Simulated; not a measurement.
# What spin–orbit coupling does to the bands of ScPt

```yaml
crystal:
  lattice:
    - [3.28943, 0.00000, 0.00000]
    - [0.00000, 3.28943, 0.00000]
    - [0.00000, 0.00000, 3.28943]
  atoms:
    - { symbol: Sc, position: [0.50000, 0.50000, 0.50000] }
    - { symbol: Pt, position: [0.00000, 0.00000, 0.00000] }
```

Atoms are numbered in the order listed.

The cell is the one relaxed in the Materials Project (mp-892), not relaxed further here; entries there can be hypothetical.

Spin polarisation is left out, and whether a magnetic state lies lower isn't shown here.

Methods: DFT, PBE, all-electron LAPW, scalar-relativistic; DFT, PBE, all-electron LAPW, Dirac equation with spin-orbit coupling.

The runs use a Γ-centred 12×12×12 k mesh, Fermi–Dirac smearing of 0.08 eV, basis error target 1 meV/atom, no spin polarisation.

Levels between -4 and 2 eV, each run counted from its own valence-band top where it has a gap, else its Fermi level. Scalar levels are listed once for both spins; with the coupling every spinor state is counted. Levels near the edges of the range can cross them.

Question: At Γ (0.000, 0.000, 0.000) the scalar-relativistic levels are -2.76 (×3), 1.47 (×2). What are they with spin–orbit coupling?

Answer: -2.94 (×4), -2.25 (×2), 1.52 (×4).

Question: At R (0.500, 0.500, 0.500) the scalar-relativistic levels are -1.49 (×2), -1.33 (×3). What are they with spin–orbit coupling?

Answer: -3.84 (×2), -1.84 (×2), -1.39 (×4), -1.09 (×4).

Question: At M (0.500, 0.500, 0.000) the scalar-relativistic levels are -3.78 (×2), -1.55, -0.77, 0.30 (×2), 1.96. What are they with spin–orbit coupling?

Answer: -3.98 (×2), -3.58 (×2), -1.49 (×2), -0.72 (×2), -0.12 (×2), 0.63 (×2).

Cost: of two timed runs behind this (inputs of 2 atoms), the shorter took 23 s of wall time and the longer 5.6 min, on one thread of Intel Xeon 6975P-C (Granite Rapids), where recorded. Launch command: `dft run input.yaml --threads 1 --pin off --max-ram 2048MiB --backend cpu --events-out ev --progress --plain --runs-dir out`. Some hosts were shared, so the times are rough. The program was a development build.
